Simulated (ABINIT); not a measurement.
# ScS (Fm-3m) in ABINIT: notebook, part 2 of 2

ABINIT 10.8.3 (patched build). Earlier steps stand in the parts before.

## 3. Single point, r2SCAN

File run.abi:

```
# Pseudopotentials
pp_dirpath "./"
pseudos "Sc.GGA_PBE-JTH.xml, S.GGA_PBE-JTH.xml"

# Structure
acell 3*1.0 Angstrom
rprim
     0.0000000000     2.5830000000     2.5830000000
     2.5830000000     0.0000000000     2.5830000000
     2.5830000000     2.5830000000     0.0000000000
ntypat 2
znucl 21 16
natom 2
typat 1 2
xred
     0.5000000000     0.5000000000     0.5000000000
     0.0000000000     0.0000000000     0.0000000000

# Plane-wave basis
ecut 24.0
pawecutdg 46.0

# k points
kptopt 1
ngkpt 7 7 7
nshiftk 1
shiftk 0.0 0.0 0.0

# Exchange and correlation
ixc -497498
usekden 1
pawxcdev 0

# Bands and occupations
nband 13
occopt 3
tsmear 0.05 eV

# SCF cycle
nstep 100
tolvrs 1.0e-7

# Output
iomode 3
prtwf 0
prtden 0
prteig 0
prtebands 0
enunit 2
```

Potentials or basis: JTH PAW PBE v2.0.

Command:

```bash
abinit run.abi > log 2>&1
```

run.abo:

```text
.Version 10.8.3 of ABINIT
 Symmetries : space group Fm -3 m (#225); Bravais cF (face-center cubic)
================================================================================
 Values of the parameters that define the memory need of the present run
     intxc =       0    ionmov =       0      iscf =      17    lmnmax =      18
     lnmax =       6     mgfft =      32  mpssoang =       3    mqgrid =    3001
     natom =       2  nloc_mem =       2    nspden =       1   nspinor =       1
    nsppol =       1      nsym =      48    n1xccc =       1    ntypat =       2
    occopt =       3   xclevel =       2
       mpw =        1326          nfft =       32768          nkpt =          20
 PAW method is used; the additional fine FFT grid is defined by:
   mgfftf=        45    nfftf =     91125
================================================================================
================================================================================

--------------------------------------------------------------------------------
------------- Echo of variables that govern the present computation ------------
--------------------------------------------------------------------------------
 -outvars: echo values of preprocessed input variables --------
            acell      1.8897261259E+00  1.8897261259E+00  1.8897261259E+00 Bohr
              amu      4.49559100E+01  3.20660000E+01
             ecut      2.40000000E+01 Hartree
           enunit           2
              ixc     -497498
         kptrlatt        7    0    0      0    7    0      0    0    7
          kptrlen      4.83210443E+01
            natom           2
            nband          13
            ngfft          32      32      32
          ngfftdg          45      45      45
             nkpt          20
            nstep         100
             nsym          48
           ntypat           2
           occopt           3
        pawecutdg      4.60000000E+01 Hartree
         pawxcdev           0
           prtden           0
        prtebands           0
           prteig           0
          prtkden           1
            prtwf           0
            rprim      0.0000000000E+00  2.5830000000E+00  2.5830000000E+00
                       2.5830000000E+00  0.0000000000E+00  2.5830000000E+00
                       2.5830000000E+00  2.5830000000E+00  0.0000000000E+00
          spgroup         225
           tolvrs      1.00000000E-07
           tsmear      1.83746611E-03 Hartree
            typat      1  2
          usekden           1
           useylm           1
           xangst      2.5830000000E+00  2.5830000000E+00  2.5830000000E+00
                       0.0000000000E+00  0.0000000000E+00  0.0000000000E+00
            xcart      4.8811625832E+00  4.8811625832E+00  4.8811625832E+00
                       0.0000000000E+00  0.0000000000E+00  0.0000000000E+00
             xred      5.0000000000E-01  5.0000000000E-01  5.0000000000E-01
                       0.0000000000E+00  0.0000000000E+00  0.0000000000E+00
            znucl       21.00000   16.00000

================================================================================

 chkinp: Checking input parameters for consistency.

================================================================================
== DATASET  1 ==================================================================

--- !DatasetInfo
iteration_state: {dtset: 1, }
dimensions: {natom: 2, nkpt: 20, mband: 13, nsppol: 1, nspinor: 1, nspden: 1, mpw: 1326, }
cutoff_energies: {ecut:  24.0, pawecutdg:  46.0, }
electrons: {nelect:   1.70000000E+01, charge:   0.00000000E+00, occopt:   3.00000000E+00, tsmear:   1.83746611E-03, }
meta: {optdriver: 0, ionmov: 0, optcell: 0, iscf: 17, paral_kgb: 0, }
...

 Real(R)+Recip(G) space primitive vectors, cartesian coordinates (Bohr,Bohr^-1):
 R(1)=  0.0000000  4.8811626  4.8811626  G(1)= -0.1024346  0.1024346  0.1024346
[... 102 lines left out ...]
 Atom  Sphere_radius  Integrated_density
    1        2.41051          9.23210663
    2        1.90380          3.69551289

================================================================================

 ----iterations are completed or convergence reached----

 Mean square residual over all n,k,spin=   89.224E-08; max=  18.241E-05
 reduced coordinates (array xred) for    2 atoms
       0.500000000000      0.500000000000      0.500000000000
       0.000000000000      0.000000000000      0.000000000000
 rms dE/dt=  0.0000E+00; max dE/dt=  0.0000E+00; dE/dt below (all hartree)
    1       0.000000000000      0.000000000000      0.000000000000
    2       0.000000000000      0.000000000000      0.000000000000

 cartesian coordinates (angstrom) at end:
    1      2.58300000000000     2.58300000000000     2.58300000000000
    2      0.00000000000000     0.00000000000000     0.00000000000000

 cartesian forces (hartree/bohr) at end:
    1     -0.00000000000000    -0.00000000000000    -0.00000000000000
    2     -0.00000000000000    -0.00000000000000    -0.00000000000000
 frms,max,avg= 0.0000000E+00 0.0000000E+00   0.000E+00  0.000E+00  0.000E+00 h/b

 cartesian forces (eV/Angstrom) at end:
    1     -0.00000000000000    -0.00000000000000    -0.00000000000000
    2     -0.00000000000000    -0.00000000000000    -0.00000000000000
 frms,max,avg= 0.0000000E+00 0.0000000E+00   0.000E+00  0.000E+00  0.000E+00 e/A
 length scales=  1.889726125908  1.889726125908  1.889726125908 bohr
              =  1.000000000000  1.000000000000  1.000000000000 angstroms
 Fermi (or HOMO) energy (hartree) =   0.38696   Average Vxc (hartree)=  -0.41628
 Eigenvalues (hartree) for nkpt=  20  k points:
 kpt#   1, nband= 13, wtk=  0.00292, kpt=  0.0000  0.0000  0.0000 (reduced coord)
  -1.54781   -0.72606   -0.72606   -0.72606   -0.22430    0.25835    0.25835    0.25835
   0.37233    0.37233    0.37233    0.39221    0.39221
      occupation numbers for kpt#   1
   2.00000    2.00000    2.00000    2.00000    2.00000    2.00000    2.00000    2.00000
   1.99931    1.99931    1.99931    0.10882    0.10882
 prteigrs : prtvol=0 or 1, do not print more k-points.

 Fermi (or HOMO) energy (eV) =  10.52974   Average Vxc (eV)= -11.32762
 Eigenvalues (   eV  ) for nkpt=  20  k points:
 kpt#   1, nband= 13, wtk=  0.00292, kpt=  0.0000  0.0000  0.0000 (reduced coord)
 -42.11813  -19.75721  -19.75721  -19.75721   -6.10363    7.02996    7.02996    7.02996
  10.13149   10.13149   10.13149   10.67250   10.67250
 prteigrs : prtvol=0 or 1, do not print more k-points.

--- !EnergyTerms
iteration_state     : {dtset: 1, }
comment             : Components of total free energy in Hartree
kinetic             :  1.11847362187486E+01
hartree             :  1.14858600372101E+01
xc                  : -6.77203678695623E+00
Ewald energy        : -4.42347530793586E+01
psp_core            :  1.38285871351449E+00
local_psp           : -4.04605608238480E+01
PAW spherical_terms :  1.54533367322380E+01
internal            : -5.19605589884515E+01
'-kT*entropy'       : -2.86473577865459E-04
total_energy        : -5.19608454620294E+01
total_energy_eV     : -1.41392663553501E+03
...

--- !EnergyTermsDC
iteration_state     : {dtset: 1, }
comment             : '"Double-counting" decomposition of free energy'
band_energy         : -6.44572866853779E+00
Ewald energy        : -4.42347530793586E+01
psp_core            :  1.38285871351449E+00
xc_dc               : -1.00505285838367E+01
PAW spherical_terms :  7.38758401972545E+00
internal            : -5.19605675984931E+01
'-kT*entropy'       : -2.86473577865459E-04
total_energy_dc     : -5.19608540720710E+01
total_energy_dc_eV  : -1.41392686982618E+03
...

--- !EnergyTermsWithPAWCore
iteration_state     : {dtset: 1, }
comment             : 'Components of total free energy, including PAW core contributions'
Total energy        : -1.16388841496356E+03
Total energy DC     : -1.16388842357360E+03
Total energy (eV)   : -3.16710172067959E+04
Total energy DC (eV): -3.16710174410871E+04
...

 Cartesian components of stress tensor (hartree/bohr^3)
  sigma(1 1)= -1.01486984E-04  sigma(3 2)=  0.00000000E+00
  sigma(2 2)= -1.01486984E-04  sigma(3 1)=  0.00000000E+00
  sigma(3 3)= -1.01486984E-04  sigma(2 1)=  0.00000000E+00

-Cartesian components of stress tensor (GPa)         [Pressure=  2.9859E+00 GPa]
- sigma(1 1)= -2.98585016E+00  sigma(3 2)=  0.00000000E+00
- sigma(2 2)= -2.98585016E+00  sigma(3 1)=  0.00000000E+00
- sigma(3 3)= -2.98585016E+00  sigma(2 1)=  0.00000000E+00

== END DATASET(S) ==============================================================
================================================================================

 -outvars: echo values of variables after computation  --------
            acell      1.8897261259E+00  1.8897261259E+00  1.8897261259E+00 Bohr
           etotal     -5.1960854072E+01
            fcart     -0.0000000000E+00 -0.0000000000E+00 -0.0000000000E+00
                      -0.0000000000E+00 -0.0000000000E+00 -0.0000000000E+00
            rprim      0.0000000000E+00  2.5830000000E+00  2.5830000000E+00
                       2.5830000000E+00  0.0000000000E+00  2.5830000000E+00
                       2.5830000000E+00  2.5830000000E+00  0.0000000000E+00
           strten     -1.0148698407E-04 -1.0148698407E-04 -1.0148698407E-04
                       0.0000000000E+00  0.0000000000E+00  0.0000000000E+00
           xangst      2.5830000000E+00  2.5830000000E+00  2.5830000000E+00
                       0.0000000000E+00  0.0000000000E+00  0.0000000000E+00
             xred      5.0000000000E-01  5.0000000000E-01  5.0000000000E-01
                       0.0000000000E+00  0.0000000000E+00  0.0000000000E+00
 Calculation completed.
```

Results:

| Quantity | Value |
| --- | --- |
| Free energy | -1413.9269 eV |
| Pressure | 3.0 GPa |
| Band gap on the k mesh | none (metal or under the smearing width) |
| Valence electrons inside the program's atomic spheres | Sc 9.23; S 3.70 |

Caveat: totals of a meta-GGA on PAW files have another zero than those of a GGA; the PAW data sets were made with another functional, which shifts forces and pressure a little.

## 4. Single point, LDA

File run.abi:

```
# Pseudopotentials
pp_dirpath "./"
pseudos "Sc.LDA_PW-JTH.xml, S.LDA_PW-JTH.xml"

# Structure
acell 6.9030063207 6.9030063207 6.9030063207
rprim
     0.0000000000     0.7071067812     0.7071067812
     0.7071067812     0.0000000000     0.7071067812
     0.7071067812     0.7071067812     0.0000000000
ntypat 2
znucl 21 16
natom 2
typat 1 2
xred
     0.5000000000     0.5000000000     0.5000000000
     0.0000000000     0.0000000000     0.0000000000

# Plane-wave basis
ecut 544.227725 eV
pawecutdg 40.0

# k points
kptopt 1
ngkpt 7 7 7
nshiftk 1
shiftk 0.0 0.0 0.0

# Exchange and correlation
ixc 7

# Bands and occupations
nband 13
occopt 3
tsmear 0.05 eV

# SCF cycle
nstep 100
tolvrs 1.0e-9

# Output
iomode 3
prtwf 0
prtden 0
prteig 0
prtebands 0
enunit 2
```

Potentials or basis: JTH PAW LDA v2.0.

Command:

```bash
abinit run.abi > log 2>&1
```

run.abo:

```text
.Version 10.8.3 of ABINIT
 Symmetries : space group Fm -3 m (#225); Bravais cF (face-center cubic)
================================================================================
 Values of the parameters that define the memory need of the present run
     intxc =       0    ionmov =       0      iscf =      17    lmnmax =      18
     lnmax =       6     mgfft =      30  mpssoang =       3    mqgrid =    3001
     natom =       2  nloc_mem =       2    nspden =       1   nspinor =       1
    nsppol =       1      nsym =      48    n1xccc =       1    ntypat =       2
    occopt =       3   xclevel =       1
       mpw =        1006          nfft =       27000          nkpt =          20
 PAW method is used; the additional fine FFT grid is defined by:
   mgfftf=        40    nfftf =     64000
================================================================================
================================================================================

--------------------------------------------------------------------------------
------------- Echo of variables that govern the present computation ------------
--------------------------------------------------------------------------------
 -outvars: echo values of preprocessed input variables --------
            acell      6.9030063207E+00  6.9030063207E+00  6.9030063207E+00 Bohr
              amu      4.49559100E+01  3.20660000E+01
             ecut      2.00000000E+01 Hartree
           enunit           2
              ixc           7
         kptrlatt        7    0    0      0    7    0      0    0    7
          kptrlen      4.83210442E+01
[... 216 lines left out ...]
PAW spherical_terms :  1.83388480030921E+00
internal            : -5.76046019618516E+01
'-kT*entropy'       : -3.06431021025429E-04
total_energy_dc     : -5.76049083928727E+01
total_energy_dc_eV  : -1.56750941194281E+03
...

--- !EnergyTermsWithPAWCore
iteration_state     : {dtset: 1, }
comment             : 'Components of total free energy, including PAW core contributions'
Total energy        : -1.16066342856655E+03
Total energy DC     : -1.16066343271895E+03
Total energy (eV)   : -3.15832608563089E+04
Total energy DC (eV): -3.15832609693015E+04
...

 Cartesian components of stress tensor (hartree/bohr^3)
  sigma(1 1)=  1.43671638E-04  sigma(3 2)=  0.00000000E+00
  sigma(2 2)=  1.43671638E-04  sigma(3 1)=  0.00000000E+00
  sigma(3 3)=  1.43671638E-04  sigma(2 1)=  0.00000000E+00

-Cartesian components of stress tensor (GPa)         [Pressure= -4.2270E+00 GPa]
- sigma(1 1)=  4.22696553E+00  sigma(3 2)=  0.00000000E+00
- sigma(2 2)=  4.22696553E+00  sigma(3 1)=  0.00000000E+00
- sigma(3 3)=  4.22696553E+00  sigma(2 1)=  0.00000000E+00

== END DATASET(S) ==============================================================
================================================================================

 -outvars: echo values of variables after computation  --------
            acell      6.9030063207E+00  6.9030063207E+00  6.9030063207E+00 Bohr
           etotal     -5.7604908393E+01
            fcart     -0.0000000000E+00 -0.0000000000E+00 -0.0000000000E+00
                      -0.0000000000E+00 -0.0000000000E+00 -0.0000000000E+00
            rprim      0.0000000000E+00  7.0710678120E-01  7.0710678120E-01
                       7.0710678120E-01  0.0000000000E+00  7.0710678120E-01
                       7.0710678120E-01  7.0710678120E-01  0.0000000000E+00
           strten      1.4367163818E-04  1.4367163818E-04  1.4367163818E-04
                       0.0000000000E+00  0.0000000000E+00  0.0000000000E+00
           xangst      2.5829999983E+00  2.5829999983E+00  2.5829999983E+00
                       0.0000000000E+00  0.0000000000E+00  0.0000000000E+00
             xred      5.0000000000E-01  5.0000000000E-01  5.0000000000E-01
                       0.0000000000E+00  0.0000000000E+00  0.0000000000E+00
 Calculation completed.
```

Results:

- Free energy: -1567.5094 eV
- Pressure: -4.2 GPa
- Band gap on the k mesh: none (metal or under the smearing width)
- Valence electrons inside the program's atomic spheres: Sc 9.28; S 3.65

Levels at points of the mesh, in eV from the Fermi level:
```tsv
k point	band 6	band 7	band 8	band 9	band 10	band 11	band 12	band 13
(0.00, 0.00, 0.00)	-2.93	-2.93	-2.93	-0.39	-0.39	-0.39	0.13	0.13
```

## 5. The runs side by side

| level | potentials or basis | k mesh | cutoff (eV) | fine-grid cutoff | mesh quality | gap on the mesh (eV) | pressure (GPa) |
| --- | --- | --- | --- | --- | --- | --- | --- |
| LDA | JTH PAW LDA v2.0 | 4 × 4 × 4 | 544 | 1088.46 eV | coarse | none | -4.1 |
| r2SCAN | JTH PAW PBE v2.0 | 7 × 7 × 7 | 653 | 1251.72 eV | not flagged | none | 3.0 |
| LDA | JTH PAW LDA v2.0 | 7 × 7 × 7 | 544 | 1088.46 eV | not flagged | none | -4.2 |

Alike in all rows: task single point; no spin polarisation; cell as given; smearing fermi-dirac 0.05 eV.

Caveats: some runs use coarse meshes; totals of a meta-GGA on PAW files have another zero than those of a GGA (some runs); the PAW data sets were made with another functional, which shifts forces and pressure a little (some runs).

Total energies depend on the potentials used, so only differences within one code and one set of settings carry meaning.
